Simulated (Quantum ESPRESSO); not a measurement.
# ZrN (Fm-3m) in Quantum ESPRESSO: a series of runs, part 2 of 2

Quantum ESPRESSO 7.5.

**3. Phonons, PBE**

Contents of pw.in:

```
&CONTROL
  calculation = 'scf'
  prefix = 'pwscf'
  outdir = './tmp'
  pseudo_dir = './pseudo'
  tprnfor = .true.
  tstress = .true.
  disk_io = 'low'
/
&SYSTEM
  ibrav = 0
  nat = 2
  ntyp = 2
  ecutwfc = 70
  nbnd = 15
  occupations = 'smearing'
  smearing = 'mv'
  degauss = 0.00999582
/
&ELECTRONS
  conv_thr = 4d-10
  electron_maxstep = 120
  mixing_beta = 0.5
/
ATOMIC_SPECIES
Zr    91.2240 40_Zr_12_2.0_2.5_pbe_n_v1.0.upf
N     14.0070 07_N_5_1.2_1.4_pbe_n_v1.0.upf
CELL_PARAMETERS angstrom
   0.0000000000    2.3000000000    2.3000000000
   2.3000000000    0.0000000000    2.3000000000
   2.3000000000    2.3000000000    0.0000000000
ATOMIC_POSITIONS crystal
Zr     0.5000000000    0.5000000000    0.5000000000
N      0.0000000000    0.0000000000    0.0000000000
K_POINTS automatic
10 10 10 0 0 0
```

Contents of relax.in:

```
&CONTROL
  calculation = 'vc-relax'
  prefix = 'pwscf'
  outdir = './tmp'
  pseudo_dir = './pseudo'
  tprnfor = .true.
  tstress = .true.
  disk_io = 'low'
  nstep = 40
  forc_conv_thr = 0.0001
  etot_conv_thr = 1d-06
/
&SYSTEM
  ibrav = 0
  nat = 2
  ntyp = 2
  ecutwfc = 70
  nbnd = 15
  occupations = 'smearing'
  smearing = 'mv'
  degauss = 0.00999582
/
&ELECTRONS
  conv_thr = 4d-10
  electron_maxstep = 120
  mixing_beta = 0.5
/
&IONS
  ion_dynamics = 'bfgs'
/
&CELL
  cell_dynamics = 'bfgs'
  press = 0
  press_conv_thr = 0.2
/
ATOMIC_SPECIES
Zr    91.2240 40_Zr_12_2.0_2.5_pbe_n_v1.0.upf
N     14.0070 07_N_5_1.2_1.4_pbe_n_v1.0.upf
CELL_PARAMETERS angstrom
   0.0000000000    2.3000000000    2.3000000000
   2.3000000000    0.0000000000    2.3000000000
   2.3000000000    2.3000000000    0.0000000000
ATOMIC_POSITIONS crystal
Zr     0.5000000000    0.5000000000    0.5000000000
N      0.0000000000    0.0000000000    0.0000000000
K_POINTS automatic
10 10 10 0 0 0
```

Contents of scf2.in:

```
&CONTROL
  calculation = 'scf'
  prefix = 'pwscf'
  outdir = './tmp'
  pseudo_dir = './pseudo'
  tprnfor = .true.
  tstress = .true.
  disk_io = 'low'
/
&SYSTEM
  ibrav = 0
  nat = 2
  ntyp = 2
  ecutwfc = 70
  nbnd = 15
  occupations = 'smearing'
  smearing = 'mv'
  degauss = 0.00999582
/
&ELECTRONS
  conv_thr = 1d-13
  electron_maxstep = 120
  mixing_beta = 0.5
  startingpot = 'file'
  startingwfc = 'file'
/
ATOMIC_SPECIES
Zr    91.2240 40_Zr_12_2.0_2.5_pbe_n_v1.0.upf
N     14.0070 07_N_5_1.2_1.4_pbe_n_v1.0.upf
CELL_PARAMETERS angstrom
   0.0000000000    2.2985283029    2.2985283029
   2.2985283029    0.0000000000    2.2985283029
   2.2985283029    2.2985283029    0.0000000000
ATOMIC_POSITIONS crystal
Zr     0.5000000000    0.5000000000    0.5000000000
N      0.0000000000    0.0000000000    0.0000000000
K_POINTS automatic
10 10 10 0 0 0
```

Contents of ph.in:

```
phonons of ZrN
&INPUTPH
  prefix = 'pwscf'
  outdir = './tmp'
  tr2_ph = 1d-16
  fildyn = 'dyn'
  niter_ph = 60
  alpha_mix(1) = 0.4
/
0.0000000000 0.0000000000 0.0000000000
```

Contents of dynmat.in:

```
&INPUT
  fildyn = 'dyn'
  asr = 'crystal'
  filout = 'dynmat.disp'
  fileig = 'dynmat.eig'
/
```

Potentials or basis: SPMS 1.0 PBE.

The run is started by

```
OMP_NUM_THREADS=1 pw.x -in pw.in > pw.out
OMP_NUM_THREADS=1 pw.x -in relax.in > relax.out
OMP_NUM_THREADS=1 pw.x -in scf2.in > scf2.out
OMP_NUM_THREADS=1 ph.x -in ph.in > ph.out
OMP_NUM_THREADS=1 dynmat.x -in dynmat.in > dynmat.out
```

pw.out:

```text
This program is part of the open-source Quantum ESPRESSO suite
     for quantum simulation of materials; please cite
[... 9 lines left out ...]
     --------------------
     sticks:   dense  smooth     PW     G-vecs:    dense   smooth      PW
     Sum         733     733    223                12939    12939    2229

     Using Slab Decomposition

     bravais-lattice index     =            0
     lattice parameter (alat)  =       6.1467  a.u.
     unit-cell volume          =     164.2140 (a.u.)^3
     number of atoms/cell      =            2
     number of atomic types    =            2
     number of electrons       =        17.00
     number of Kohn-Sham states=           15
     kinetic-energy cutoff     =      70.0000  Ry
     charge density cutoff     =     280.0000  Ry
     scf convergence threshold =      4.0E-10
     mixing beta               =       0.5000
     number of iterations used =            8  plain     mixing
     Exchange-correlation= PBE
                           (   1   4   3   4   0   0   0)

     celldm(1)=   6.146696  celldm(2)=   0.000000  celldm(3)=   0.000000
     celldm(4)=   0.000000  celldm(5)=   0.000000  celldm(6)=   0.000000

     crystal axes: (cart. coord. in units of alat)
               a(1) = (   0.000000   0.707107   0.707107 )
               a(2) = (   0.707107   0.000000   0.707107 )
               a(3) = (   0.707107   0.707107   0.000000 )

     reciprocal axes: (cart. coord. in units 2 pi/alat)
               b(1) = ( -0.707107  0.707107  0.707107 )
               b(2) = (  0.707107 -0.707107  0.707107 )
               b(3) = (  0.707107  0.707107 -0.707107 )

     PseudoPot. # 1 for Zr read from file:
     40_Zr_12_2.0_2.5_pbe_n_v1.0.upf
     Pseudo is Norm-conserving + core correction, Zval = 12.0
     Generated using ONCVPSP code by D. R. Hamann
     Using radial grid of 1612 points,  6 beta functions with:
                l(1) =   0
                l(2) =   0
                l(3) =   1
                l(4) =   1
                l(5) =   2
                l(6) =   2

     PseudoPot. # 2 for N  read from file:
     07_N_5_1.2_1.4_pbe_n_v1.0.upf
     Pseudo is Norm-conserving + core correction, Zval =  5.0
     Generated using ONCVPSP code by D. R. Hamann
     Using radial grid of 1066 points,  4 beta functions with:
                l(1) =   0
                l(2) =   0
                l(3) =   1
                l(4) =   1

     atomic species   valence    mass     pseudopotential
     Zr               12.00    91.22400     Zr( 1.00)
     N                 5.00    14.00700     N ( 1.00)

     48 Sym. Ops., with inversion, found

   Cartesian axes

     site n.     atom                  positions (alat units)
         1        Zr     tau(   1) = (   0.7071068   0.7071068   0.7071068  )
         2        N      tau(   2) = (   0.0000000   0.0000000   0.0000000  )

     number of k points=    47  Marzari-Vanderbilt smearing, width (Ry)=  0.0100
                       cart. coord. in units 2pi/alat
        k(    1) = (   0.0000000   0.0000000   0.0000000), wk =   0.0020000
        k(    2) = (   0.0707107   0.0707107  -0.0707107), wk =   0.0160000
        k(    3) = (   0.1414214   0.1414214  -0.1414214), wk =   0.0160000
        k(    4) = (   0.2121320   0.2121320  -0.2121320), wk =   0.0160000
        k(    5) = (   0.2828427   0.2828427  -0.2828427), wk =   0.0160000
        k(    6) = (  -0.3535534  -0.3535534   0.3535534), wk =   0.0080000
[... 39 lines left out ...]
        k(   46) = (  -0.0707107  -0.3535534   0.6363961), wk =   0.0480000
        k(   47) = (  -0.7071068   0.2828427   0.0000000), wk =   0.0240000

     Dense  grid:    12939 G-vectors     FFT dimensions: (  36,  36,  36)

     Initial potential from superposition of free atoms

     starting charge      16.9976, renormalised to      17.0000
     Starting wfcs are   14 randomized atomic wfcs +    1 random wfcs

     Self-consistent Calculation

     iteration #  1     ecut=    70.00 Ry     beta= 0.50
     Davidson diagonalization with overlap
     ethr =  1.00E-02,  avg # of iterations =  4.0

     total energy              =    -122.71731541 Ry
     estimated scf accuracy    <       0.58757852 Ry

     iteration #  2     ecut=    70.00 Ry     beta= 0.50
     Davidson diagonalization with overlap
     ethr =  3.46E-03,  avg # of iterations =  2.0

     total energy              =    -122.87263180 Ry
     estimated scf accuracy    <       0.41536106 Ry

     iteration #  3     ecut=    70.00 Ry     beta= 0.50
     Davidson diagonalization with overlap
     ethr =  2.44E-03,  avg # of iterations =  1.3
[... 43 lines left out ...]
     total energy              =    -122.94841516 Ry
     estimated scf accuracy    <       0.00000002 Ry

     iteration # 10     ecut=    70.00 Ry     beta= 0.50
     Davidson diagonalization with overlap
     ethr =  1.45E-10,  avg # of iterations =  2.0

     total energy              =    -122.94841516 Ry
     estimated scf accuracy    <          9.8E-09 Ry

     iteration # 11     ecut=    70.00 Ry     beta= 0.50
     Davidson diagonalization with overlap
     ethr =  5.79E-11,  avg # of iterations =  1.6

     End of self-consistent calculation

          k = 0.0000 0.0000 0.0000 (  1639 PWs)   bands (ev):

   -32.1242  -9.7639  -9.7639  -9.7639   1.2464  14.8622  14.8622  14.8622
    17.0937  17.0937  17.0937  19.0601  19.0601  20.2671  26.9260

          k = 0.0707 0.0707-0.0707 (  1612 PWs)   bands (ev):

   -32.1115  -9.8824  -9.7727  -9.7727   1.4429  14.0706  14.3246  14.3246
    17.3586  17.3833  17.3833  19.7614  19.7614  20.8395  27.5766

          k = 0.1414 0.1414-0.1414 (  1618 PWs)   bands (ev):

   -32.0780 -10.1790  -9.7957  -9.7957   1.9586  12.6165  13.3698  13.3698
    17.8136  18.0911  18.0911  21.2936  21.2936  22.0616  29.0759

          k = 0.2121 0.2121-0.2121 (  1633 PWs)   bands (ev):

   -32.0362 -10.5227  -9.8237  -9.8237   2.6139  11.2363  12.5448  12.5448
    18.5424  19.0775  19.0775  22.9959  22.9959  23.0467  29.9220
[... 118 lines left out ...]
   -31.9628 -10.5937 -10.0760 -10.0760   1.9370  12.3369  14.2489  14.2489
    14.2596  20.6201  21.7449  21.7449  22.1580  26.2086  28.8067

          k =-0.0707-0.6364 0.6364 (  1627 PWs)   bands (ev):

   -31.9498 -10.6203 -10.1495 -10.0849   1.9342  12.6892  13.3634  14.0127
    15.0875  21.2517  21.6860  21.7753  22.4701  26.5149  27.8333

          k = 0.0000-0.5657 0.5657 (  1634 PWs)   bands (ev):

   -31.9469 -10.5571 -10.2976 -10.0492   2.1637  12.4489  12.7800  13.3889
    16.1446  21.1783  21.3977  22.4723  22.5884  27.4861  27.7244

          k =-0.7071 0.0000 0.0000 (  1604 PWs)   bands (ev):

   -31.9457 -10.6561 -10.1084 -10.1084   1.7920  12.8999  14.0511  14.3340
    14.3340  20.8229  21.9452  21.9452  22.3331  26.5242  27.2074

          k = 0.2828 0.1414 0.0000 (  1621 PWs)   bands (ev):

   -32.0514 -10.2707  -9.9253  -9.8255   2.1911  11.7193  13.2133  13.6462
    16.7414  19.1370  19.6153  20.2155  21.8133  24.2024  30.1796

          k = 0.3536 0.2121-0.0707 (  1624 PWs)   bands (ev):

   -32.0150 -10.5012 -10.0007  -9.8556   2.5902  11.1347  12.5091  13.0735
    17.3243  19.7725  20.4887  21.2524  23.1293  25.1295  30.3018

          k =-0.2828-0.4243 0.5657 (  1623 PWs)   bands (ev):

   -31.9852 -10.6893 -10.0367  -9.8952   2.9061  10.7131  12.1434  12.5408
    18.2365  20.4455  20.5489  22.5653  24.1657  25.5415  29.4867

          k =-0.2121-0.3536 0.4950 (  1614 PWs)   bands (ev):

   -31.9738 -10.7606 -10.0450  -9.9147   3.0255  10.5479  12.1739  12.2062
    19.2162  19.6855  20.8942  23.2702  24.5973  25.5680  29.2617
[... 28 lines left out ...]
   -31.9609 -10.5796 -10.1286 -10.0733   2.1292  12.2143  13.2917  13.4021
    15.7233  21.1120  21.4330  21.7019  22.7439  26.4349  28.7277

          k =-0.0707-0.4950 0.6364 (  1628 PWs)   bands (ev):

   -31.9495 -10.5504 -10.2585 -10.0823   2.2496  12.3025  12.7468  13.0929
    16.6108  20.5033  21.7532  22.0759  23.1118  27.3122  28.3396

          k = 0.0000-0.4243 0.5657 (  1616 PWs)   bands (ev):

   -31.9509 -10.4407 -10.4277 -10.0307   2.4834  11.6928  12.7061  12.7178
    17.8199  19.6181  21.4331  22.3425  23.7065  28.6080  28.6270

          k =-0.7071 0.1414 0.0000 (  1634 PWs)   bands (ev):

   -31.9455 -10.6058 -10.1629 -10.1293   1.9808  12.8356  13.2551  13.4428
    15.6405  21.2299  21.5007  21.9488  22.6424  27.0777  27.4853

          k =-0.1414-0.4243 0.7071 (  1622 PWs)   bands (ev):

   -31.9563 -10.5339 -10.2641 -10.0548   2.4707  11.7380  12.6034  12.8142
    17.6014  19.7566  21.5843  21.9442  23.8118  27.4430  28.9950

          k =-0.0707-0.3536 0.6364 (  1624 PWs)   bands (ev):

   -31.9493 -10.4792 -10.3395 -10.0949   2.4623  11.8013  12.6790  12.7122
    18.5439  18.6457  21.7597  22.2504  23.5551  28.5861  28.8101

          k =-0.7071 0.2828 0.0000 (  1628 PWs)   bands (ev):

   -31.9451 -10.4722 -10.3031 -10.1627   2.3120  12.2704  12.7389  12.8155
    17.4956  19.5188  21.9546  21.9782  23.2538  28.4673  28.5231

     the Fermi energy is    17.5320 ev

!    total energy              =    -122.94841516 Ry
     estimated scf accuracy    <          2.0E-10 Ry
     smearing contrib. (-TS)   =       0.00003963 Ry
     internal energy E=F+TS    =    -122.94845479 Ry

     The total energy is F=E-TS. E is the sum of the following terms:
     one-electron contribution =      -6.28667401 Ry
     hartree contribution      =      13.94032732 Ry
     xc contribution           =     -26.42211208 Ry
     ewald contribution        =    -104.17999603 Ry

     convergence has been achieved in  11 iterations

     Forces acting on atoms (cartesian axes, Ry/au):

     atom    1 type  1   force =     0.00000000    0.00000000   -0.00000000
     atom    2 type  2   force =    -0.00000000   -0.00000000    0.00000000

     Total force =     0.000000     Total SCF correction =     0.000000

     Computing stress (Cartesian axis) and pressure

          total   stress  (Ry/bohr**3)                   (kbar)     P=       -4.87
  -0.00003312  -0.00000000  -0.00000000           -4.87       -0.00       -0.00
  -0.00000000  -0.00003312  -0.00000000           -0.00       -4.87       -0.00
  -0.00000000  -0.00000000  -0.00003312           -0.00       -0.00       -4.87

=------------------------------------------------------------------------------=
   JOB DONE.
=------------------------------------------------------------------------------=
```

What came out:

```
Free energy                   : -1672.7984 eV
Band gap on the k mesh        : none (metal or under the smearing width)
Highest phonon frequency at Γ : 465 cm⁻¹
```

Phonon frequencies in cm⁻¹ (negative: imaginary):
| q point | frequencies |
| --- | --- |
| (0.000, 0.000, 0.000) | 2 2 2 465 465 465 |

Optical modes at Γ, degenerate ones joined:
```
cm⁻¹  components  symmetry  active in
 465           3       T1u         IR
```

Caveat: the cutoff is too short for stress, so the log's stress isn't used.

**4. Phonons, LDA**

Edit pw.in of step 3 so:

```diff
@@ -13,3 +13,4 @@
   ntyp = 2
-  ecutwfc = 70
+  ecutwfc = 40
+  ecutrho = 240
   nbnd = 15
@@ -17,3 +18,3 @@
   smearing = 'mv'
-  degauss = 0.00999582
+  degauss = 0.01469973
 /
@@ -25,4 +26,4 @@
 ATOMIC_SPECIES
-Zr    91.2240 40_Zr_12_2.0_2.5_pbe_n_v1.0.upf
-N     14.0070 07_N_5_1.2_1.4_pbe_n_v1.0.upf
+Zr    91.2240 Zr.LDA_PW-JTH.UPF
+N     14.0070 N.LDA_PW-JTH.UPF
 CELL_PARAMETERS angstrom
```

Edit relax.in of step 3 so:

```diff
@@ -16,3 +16,4 @@
   ntyp = 2
-  ecutwfc = 70
+  ecutwfc = 40
+  ecutrho = 240
   nbnd = 15
@@ -20,3 +21,3 @@
   smearing = 'mv'
-  degauss = 0.00999582
+  degauss = 0.01469973
 /
@@ -36,4 +37,4 @@
 ATOMIC_SPECIES
-Zr    91.2240 40_Zr_12_2.0_2.5_pbe_n_v1.0.upf
-N     14.0070 07_N_5_1.2_1.4_pbe_n_v1.0.upf
+Zr    91.2240 Zr.LDA_PW-JTH.UPF
+N     14.0070 N.LDA_PW-JTH.UPF
 CELL_PARAMETERS angstrom
```

Contents of scf2.in:

```
&CONTROL
  calculation = 'scf'
  prefix = 'pwscf'
  outdir = './tmp'
  pseudo_dir = './pseudo'
  tprnfor = .true.
  tstress = .true.
  disk_io = 'low'
/
&SYSTEM
  ibrav = 0
  nat = 2
  ntyp = 2
  ecutwfc = 40
  ecutrho = 240
  nbnd = 15
  occupations = 'smearing'
  smearing = 'mv'
  degauss = 0.01469973
/
&ELECTRONS
  conv_thr = 1d-13
  electron_maxstep = 120
  mixing_beta = 0.5
  startingpot = 'file'
  startingwfc = 'file'
/
ATOMIC_SPECIES
Zr    91.2240 Zr.LDA_PW-JTH.UPF
N     14.0070 N.LDA_PW-JTH.UPF
CELL_PARAMETERS angstrom
   0.0000000000    2.2540421649    2.2540421649
   2.2540421649    0.0000000000    2.2540421649
   2.2540421649    2.2540421649    0.0000000000
ATOMIC_POSITIONS crystal
Zr     0.5000000000    0.5000000000    0.5000000000
N      0.0000000000    0.0000000000    0.0000000000
K_POINTS automatic
10 10 10 0 0 0
```

ph.in is that of step 3.

dynmat.in is that of step 3.

Potentials or basis: JTH 2.0 LDA.

The run is started by

```
OMP_NUM_THREADS=1 pw.x -in pw.in > pw.out
OMP_NUM_THREADS=1 pw.x -in relax.in > relax.out
OMP_NUM_THREADS=1 pw.x -in scf2.in > scf2.out
OMP_NUM_THREADS=1 ph.x -in ph.in > ph.out
OMP_NUM_THREADS=1 dynmat.x -in dynmat.in > dynmat.out
```

pw.out:

```text
This program is part of the open-source Quantum ESPRESSO suite
     for quantum simulation of materials; please cite
         "P. Giannozzi et al., J. Phys.:Condens. Matter 21 395502 (2009);
         "P. Giannozzi et al., J. Phys.:Condens. Matter 29 465901 (2017);
         "P. Giannozzi et al., J. Chem. Phys. 152 154105 (2020);
     in publications or presentations arising from this work. More details at

     file Zr.LDA_PW-JTH.UPF: wavefunction(s)  5S 5P 4D 0D renormalized
     file N.LDA_PW-JTH.UPF: wavefunction(s)  0S 0P renormalized
     Message from routine setup:
     using ibrav=0 with symmetry is DISCOURAGED, use correct ibrav instead

     G-vector sticks info
     --------------------
     sticks:   dense  smooth     PW     G-vecs:    dense   smooth      PW
     Sum         637     421    139                10369     5601    1067

     Using Slab Decomposition

[... 361 lines left out ...]

   -32.3373 -10.6035 -10.2535 -10.1520   1.9688  11.2667  12.7629  13.1965
    16.2591  18.6651  19.1476  19.7473  21.3704  23.7603  29.5335

          k = 0.3536 0.2121-0.0707 (   701 PWs)   bands (ev):
[... 71 lines left out ...]
   -32.2292 -10.8109 -10.6387 -10.4943   2.0983  11.8134  12.3181  12.3832
    17.0192  19.0508  21.5359  21.5699  22.7903  27.8990  27.9471

     the Fermi energy is    17.0608 ev

!    total energy              =    -327.00589368 Ry
     total all-electron energy =      -327.005894 Ry
     estimated scf accuracy    <          2.1E-11 Ry
     smearing contrib. (-TS)   =      -0.00007288 Ry
     internal energy E=F+TS    =    -327.00582080 Ry

     The total energy is F=E-TS. E is the sum of the following terms:
     one-electron contribution =      -2.66275888 Ry
     hartree contribution      =      14.59663972 Ry
     xc contribution           =     -19.80523644 Ry
     ewald contribution        =    -104.17999605 Ry
     one-center paw contrib.   =    -214.95446915 Ry

     convergence has been achieved in  11 iterations

     Forces acting on atoms (cartesian axes, Ry/au):

     atom    1 type  1   force =    -0.00000000    0.00000000    0.00000000
     atom    2 type  2   force =     0.00000000   -0.00000000   -0.00000000

     Total force =     0.000000     Total SCF correction =     0.000000

     Computing stress (Cartesian axis) and pressure

          total   stress  (Ry/bohr**3)                   (kbar)     P=     -165.70
  -0.00112644   0.00000000   0.00000000         -165.70        0.00        0.00
  -0.00000000  -0.00112644   0.00000000           -0.00     -165.70        0.00
   0.00000000   0.00000000  -0.00112644            0.00        0.00     -165.70

=------------------------------------------------------------------------------=
   JOB DONE.
=------------------------------------------------------------------------------=
```

relax.out:

```text
This program is part of the open-source Quantum ESPRESSO suite
     for quantum simulation of materials; please cite
         "P. Giannozzi et al., J. Phys.:Condens. Matter 21 395502 (2009);
         "P. Giannozzi et al., J. Phys.:Condens. Matter 29 465901 (2017);
         "P. Giannozzi et al., J. Chem. Phys. 152 154105 (2020);
[... 2454 lines left out ...]
  -0.00000000  -0.00007056  -0.00000000           -0.00      -10.38       -0.00
   0.00000000  -0.00000000  -0.00007056            0.00       -0.00      -10.38

=------------------------------------------------------------------------------=
   JOB DONE.
=------------------------------------------------------------------------------=
```

What came out:

```yaml
Free_energy: -4449.1890 eV
Band_gap_on_the_k_mesh: none (metal or under the smearing width)
Highest_phonon_frequency_at_Γ: 517 cm⁻¹
```

Levels at points of the mesh, in eV from the Fermi level:
| k point | band 6 | band 7 | band 8 | band 9 | band 10 | band 11 | band 12 | band 13 |
| --- | --- | --- | --- | --- | --- | --- | --- | --- |
| (0.00, 0.00, 0.00) | -2.74 | -2.74 | -2.74 | -0.48 | -0.48 | -0.48 | 1.65 | 1.65 |
| (0.00, 0.00, -0.50) | -7.96 | -5.97 | -5.97 | 3.22 | 3.30 | 3.30 | 4.98 | 8.28 |
| (0.00, -0.50, -0.50) | -4.52 | -3.75 | -3.19 | -3.19 | 3.59 | 4.89 | 4.89 | 5.55 |

Phonon frequencies in cm⁻¹ (negative: imaginary):
```tsv
q point	frequencies
(0.000, 0.000, 0.000)	1 1 1 517 517 517
```

Optical modes at Γ, degenerate ones joined:
```tsv
cm⁻¹	components	symmetry	active in
517	3	T1u	IR
```

Caveat: the cutoff is too short for stress, so the log's stress isn't used; the cutoff is low for these files, which shifts pressure and relaxed volume.

**5. Summary**

| level | potentials or basis | cutoff (eV) | smearing | form of the LDA correlation | gap on the mesh (eV) |
| --- | --- | --- | --- | --- | --- |
| PBEsol | GBRV 1.5 PBEsol | 612 | methfessel-paxton 0.272 eV | - | none |
| PBE | SPMS 1.0 PBE | 952 | cold 0.136 eV | - | none |
| LDA | JTH 2.0 LDA | 544 | cold 0.2 eV | PW92 | none |

Alike in all rows: task phonons; no spin polarisation; cell relaxed; k mesh 10 × 10 × 10.

Caveats: the cutoff is low for these files, which shifts pressure and relaxed volume (some runs).

Total energies depend on the potentials used, so only differences within one code and one set of settings carry meaning.
